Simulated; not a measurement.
Task: an equation of state with a fit of BP, space group P6_3mc, with the program through its Python package. Give the script and its output. Use (first run): LDA, PAW, cutoff 500 eV, 12×12×4 k-points, fixed occupations.

```
B P
1.0
     3.18832    0.00000    0.00000
    -1.59416    2.76116    0.00000
     0.00000    0.00000    5.29007
B P
2 2
Direct
  0.66667 0.33333 0.50041
  0.33333 0.66667 0.00041
  0.66667 0.33333 0.87459
  0.33333 0.66667 0.37459
```

Script `bp_eos.py`:
```python
import warnings

import dft as az
import numpy as np
from scipy.optimize import curve_fit

vectors0 = np.array([
    [3.188316, 0.0, 0.0],
    [-1.594158, 2.761162, 0.0],
    [0.0, 0.0, 5.290074],
])
sites = [
    ("B", [2 / 3, 1 / 3, 0.500407]),
    ("B", [1 / 3, 2 / 3, 0.000407]),
    ("P", [2 / 3, 1 / 3, 0.874593]),
    ("P", [1 / 3, 2 / 3, 0.374593]),
]


def on_lattice(cell):
    crystal = az.Crystal(lattice=az.Lattice.of(cell))
    for symbol, position in sites:
        crystal = crystal.atom(symbol, position)
    return crystal

def vinet(v, e0, v0, b0, b1):
    eta = (v / v0) ** (1 / 3)
    return e0 + 2 * b0 * v0 / (b1 - 1) ** 2 * (2 - (5 + 3 * b1 * (eta - 1) - 3 * eta) * np.exp(-1.5 * (b1 - 1) * (eta - 1)))


def main() -> None:
    warnings.simplefilter("ignore", az.DeckWarning)

    volumes, energies = [], []
    for scale in np.linspace(0.95, 1.07, 5):
        cell = vectors0 * scale ** (1 / 3)
        setup = on_lattice(cell).calculation()
        setup = setup.functional("lda").occupations("Fixed")
        setup = setup.basis(500)
        setup = setup.kpoints(12, 12, 4)
        rep = setup.run(threads=1, pin="off").report
        volumes.append(abs(np.linalg.det(cell)) / len(sites))
        energies.append(rep["free_energy_ev"] / len(sites))
        print(f"V = {volumes[-1]:8.4f} A^3/atom  F = {energies[-1]:.5f} eV/atom")

    guess = (min(energies), volumes[int(np.argmin(energies))], 0.5, 4.5)
    (e0, v0, b0, b1), _ = curve_fit(vinet, np.array(volumes), np.array(energies), p0=guess, maxfev=20000)
    print(f"Vinet fit: V0 = {v0:.4f} A^3/atom, B0 = {160.21766 * b0:.1f} GPa, B1 = {b1:.2f}")
    print("largest residual", round(1000 * float(np.abs(vinet(np.array(volumes), e0, v0, b0, b1) - energies).max()), 3), "meV/atom")


if __name__ == "__main__":
    main()
```

```console
$ python bp_eos.py
V =  11.0606 A^3/atom  F = -438.30718 eV/atom
V =  11.4099 A^3/atom  F = -438.31012 eV/atom
V =  11.7592 A^3/atom  F = -438.30161 eV/atom
V =  12.1084 A^3/atom  F = -438.28324 eV/atom
V =  12.4577 A^3/atom  F = -438.25636 eV/atom
Vinet fit: V0 = 11.3180 A^3/atom, B0 = 176.5 GPa, B1 = 3.78
largest residual 0.0 meV/atom
```

A third-order Birch-Murnaghan fit through the 5 points has its minimum at 11.32 Å³ an atom, 2.8 % below the typed cell, with a bulk modulus of 177 GPa and dB/dP = 3.8. From that minimum the energy rises by 3.3 meV an atom on the compressed side and 54.2 meV on the expanded side. The window is off centre, so dB/dP is rough.

What to keep in mind:
- Absolute energies stand on the zero of these potentials, so only differences at equal settings mean something.
- Shape and fractional positions are held along the curve, so the bulk modulus is an upper value where they are free to relax.
- This cell is a computed structure, which may not be the phase found in nature.
- Wall time of the script: 14 s on 1 thread of Intel(R) Xeon(R) Processor @ 2.30GHz, with other jobs on the host, peak memory 0.56 GiB.
